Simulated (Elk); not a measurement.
## Momentum density of NbRu (P4/mmm)

```
CELL_PARAMETERS angstrom
3.00000 0.00000 0.00000
0.00000 3.00000 0.00000
0.00000 0.00000 3.38000
ATOMIC_POSITIONS crystal
Nb 0.00000 0.00000 0.00000
Ru 0.50000 0.50000 0.50000
```

Computed, not measured; unless marked otherwise by PBEsol, all-electron APW+lo in Elk 11.2.3 with local patches, scalar-relativistic. k mesh 10×10×8, Fermi-Dirac smearing of 0.027 eV, RKmax 7.5. Cell and positions are as listed in the database, not relaxed.

The momentum density of the 29 electrons in bands (cores left out) is summed up to 8 bohr⁻¹ and integrated over planes: J(p) = ∬ ρ(p) d²p⊥, in electrons a cell per bohr⁻¹, impulse approximation, no correlation correction.

**Question.** What are the directional profiles (Cartesian directions)?

**Answer.** 

```tsv
p (bohr⁻¹)	J[x]	J[z]
0.00	10.699	10.197
0.25	9.982	10.144
0.50	9.410	9.674
0.75	8.183	8.238
1.00	6.696	6.448
1.25	4.883	4.822
1.50	3.323	3.444
1.75	2.081	2.144
2.00	1.475	1.523
2.25	1.130	1.081
2.50	0.747	0.755
2.75	0.483	0.481
3.00	0.356	0.372
3.25	0.306	0.300
3.50	0.250	0.256
3.75	0.214	0.209
4.00	0.186	0.185
```

**Question.** How many electrons have |p| along the first direction under 4 bohr⁻¹?

**Answer.** Twice the area under J[x] is 27.48 (the cutoff trims the planes, and the coarse grid in p adds an error of a per cent or so) of 29; the rest lies at higher momentum, in the tails that orthogonality to the cores and any tightly bound shells give, or beyond the cutoff.

Limits of these numbers: this read-out of Elk was held against a second program or published values on a few crystals only; momentum cutoff trims the tails of tight shells; anisotropy of a metal carries mesh noise.

Time and hardware: the Elk run behind this (2 atoms in its input, one SCF iteration) took 1.8 min of wall time on one thread of Arm Neoverse V1. The command was `OMP_NUM_THREADS=1 elk`. The host was shared with other jobs, which can slow a run.
